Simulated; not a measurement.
NbRu$_{3}$: one input, then a changed one

The cell is COD entry 2310239, as deposited and not checked against the literature; nothing was relaxed.

First run: DFT, PBE, all-electron LAPW, scalar-relativistic.

Command: `dft run input.yaml --threads 1 --pin off --max-ram 3072MiB --backend cpu --events-out ev --progress --plain --runs-dir out` The run took about 90 s on 1 thread of a shared machine.

```yaml
crystal:
  lattice:
    - [3.88, 0.0, 0.0]
    - [0.0, 3.88, 0.0]
    - [0.0, 0.0, 3.88]
  atoms:
    - { symbol: Nb, position: [0.0, 0.0, 0.0] }
    - { symbol: Ru, position: [0.0, 0.5, 0.5] }
    - { symbol: Ru, position: [0.5, 0.0, 0.5] }
    - { symbol: Ru, position: [0.5, 0.5, 0.0] }
kpoints:
  mp_grid: { grid: [9, 9, 9] }
  band_path:
    path:
      - [0.0, 0.0, 0.0]
      - [0.0, 0.5, 0.0]
      - [0.5, 0.5, 0.0]
      - [0.0, 0.0, 0.0]
      - [0.5, 0.5, 0.5]
      - [0.0, 0.5, 0.0]
      - [0.5, 0.5, 0.5]
      - [0.5, 0.5, 0.0]
    npoints: 14
scf:
  occupations: { method: fermi_dirac, width: 0.05 }
hamiltonian:
  xc: pbe
  pseudopotentials: { kind: all_electron, lapw: { basis_error: 0.001 } }
output:
  forces: true
  stress: true
  eigenvalues: true
  populations: true
  dos: { projected: true, de: 0.2, e_range: [-14, 8] }
```

Result: converged; pressure 3.09 GPa; 11 SCF iterations.

Spin polarisation is left out, and whether a magnetic state lies lower isn't shown here.

The input is then changed:

```diff
@@ -24,7 +24,9 @@
 scf:
   occupations: { method: fermi_dirac, width: 0.05 }
+  lower_state_search: standard
 hamiltonian:
   xc: pbe
   pseudopotentials: { kind: all_electron, lapw: { basis_error: 0.001 } }
+  hubbard: { sites: [{ species: Ru, l: d, u_eff: 4.0 }], double_counting: fll }
 output:
   forces: true
@@ -32,4 +34,3 @@
   eigenvalues: true
   populations: true
-  dos: { projected: true, de: 0.2, e_range: [-14, 8] }
```

Problem. Predict the outcome of the changed run.

Solution. It converged; pressure 1.80 GPa; 12 SCF iterations.
